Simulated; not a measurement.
Ga₂AsP: zone-centre modes

The calculation used DFT LDA, scalar-relativistic, plane waves, PAW. Cutoff 420 eV, Γ-centred 12×12×12 k-points, Gaussian smearing of 0.05 eV. No spin polarisation.

Zero of the scan (as given, not relaxed at this level, and it needn't be the usual structure):

```
Ga P As
1.0
     1.96511    1.13456    6.41726
    -1.96511    1.13456    6.41726
     0.00000   -2.26911    6.41726
Ga P As
2 1 1
Direct
  0.99756 0.99756 0.99756
  0.50249 0.50249 0.50249
  0.62502 0.62502 0.62502
  0.12493 0.12493 0.12493
```

Harmonic modes by finite displacements of 0.02 Å, without the LO–TO term.

**Question.** At this geometry, is the structure stable against these modes?

**Answer.** Yes: no mode is imaginary beyond 10 cm⁻¹, and only the three translations lie near zero.

**Question.** List the wavenumbers in cm⁻¹.

**Answer.** 0, 0, 0, 71, 71, 218, 244, 265, 265, 332, 332, 345.

Cost: 1 run of about 15 core-minutes, on Arm Neoverse V1 (shared hosts).